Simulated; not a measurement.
# FeAs2: the band gap up the ladder of functionals

The task here is to estimate one member of a computed series from the others.

The runs shown are made with an electronic-structure code. PAW datasets, plane waves. (Simulation; spin polarisation is off.)

## The structure to begin with

The cell was relaxed beforehand with r2SCAN.

The symmetry is Pnnm (No. 58, orthorhombic); a = 5.250 Å, b = 5.967 Å, c = 2.872 Å in the conventional setting, 15.00 Å³ an atom. Fe has 6 As at 2.36 Å; As has 3 Fe at 2.36 Å and 1 As at 2.49 Å.

As a file:

```
Fe As
1.0
     5.25013    0.00000    0.00000
     0.00000    5.96657    0.00000
     0.00000    0.00000    2.87228
Fe As
2 4
Cartesian
  0.0000 0.0000 0.0000
  2.6251 2.9833 1.4361
  0.9380 2.1661 0.0000
  4.3121 3.8005 0.0000
  3.5631 0.8172 1.4361
  1.6870 5.1493 1.4361
```

The first run:

File input.yaml:

```yaml
crystal:
  lattice:
    - [5.2501322122, 0.0, 0.0]
    - [0.0, 5.966573474, 0.0]
    - [0.0, 0.0, 2.8722839584]
  atoms:
    - { symbol: Fe, position: [0.0, 0.0, 0.0] }
    - { symbol: Fe, position: [0.5, 0.5, 0.5] }
    - { symbol: As, position: [0.1786700936, 0.3630308327, 0.0] }
    - { symbol: As, position: [0.8213299064, 0.6369691673, 0.0] }
    - { symbol: As, position: [0.6786700936, 0.1369691673, 0.5] }
    - { symbol: As, position: [0.3213299064, 0.8630308327, 0.5] }
kpoints:
  mp_grid: { grid: [6, 4, 8] }
  band_path:
    path:
      - [[0.0, 0.0, 0.0], [0.5, 3.055208256604e-34, -1.294840196823e-34], [0.5, 0.5, -2.267471880197e-19], [7.735692737164e-51, 0.5, -2.267471880197e-19], [0.0, 0.0, 0.0], [-4.223858485532e-50, 3.909357627506e-35, 0.5], [0.5, 3.45614846973e-34, 0.5], [0.5, 0.5, 0.5], [-1.501402707402e-50, 0.5, 0.5], [-4.223858485532e-50, 3.909357627506e-35, 0.5]]
      - [[0.5, 3.055208256604e-34, -1.294840196823e-34], [0.5, 3.45614846973e-34, 0.5]]
      - [[7.735692737164e-51, 0.5, -2.267471880197e-19], [-1.501402707402e-50, 0.5, 0.5]]
      - [[0.5, 0.5, -2.267471880197e-19], [0.5, 0.5, 0.5]]
    npoints: 10
hamiltonian:
  xc: pbe
scf:
  occupations: { method: fermi_dirac, width: 0.02 }
  n_extra_bands: 5
output:
  forces: true
  stress: true
  eigenvalues: true
  write_density: true
  write_potential: true
  elf: true
  volumetric_format: npy
```

Command:

```sh
dft run input.yaml --threads 4 --pin off --max-ram 9216MiB --backend cpu --events-out ev --progress --plain --runs-dir out
```

Among the steps run: PBE band path; r2SCAN; Single point with HSE06; Single point with PBE+SOC; PBE0; LDA; DDH-PBE0; Single point with Hartree-Fock.

One table of the session follows, with a row left open; its other results are not shown here.

```
       level  gap (eV)
         PBE      0.27
      r2SCAN      0.51
       HSE06      1.33
     PBE+SOC      0.25
        PBE0      2.02
         LDA         ?
    DDH-PBE0      0.47
Hartree-Fock      5.99
```

**Question.** Estimate the row for LDA.

As computed: gap (eV): 0.22. In the column «gap (eV)» it is the lowest.

Meshes: PBE 6×4×8, r2SCAN 6×4×8, HSE06 4×4×6, PBE+SOC 6×4×8, PBE0 4×4×6, LDA 6×4×8, DDH-PBE0 4×4×6, Hartree-Fock 4×4×6

Limits of these values: Warnings in the runs' records: stress scf threshold loose, stress exchange threshold loose.

Cost: 8 timed runs behind this (inputs of 6 atoms) took 8.4 s to 7.5 min of wall time each (median 3.3 min), on 4 threads of Intel Xeon at 2.7 GHz. Of these: LDA single point, 8.4 s; PBE band structure, 11 s; r2SCAN single point, 15 s; HSE06 single point, 5.6 min; PBE0 single point, 5.8 min. The times give a sense of scale, and aren't a controlled comparison. The hosts were shared, so the times are rough. The program was a development build.
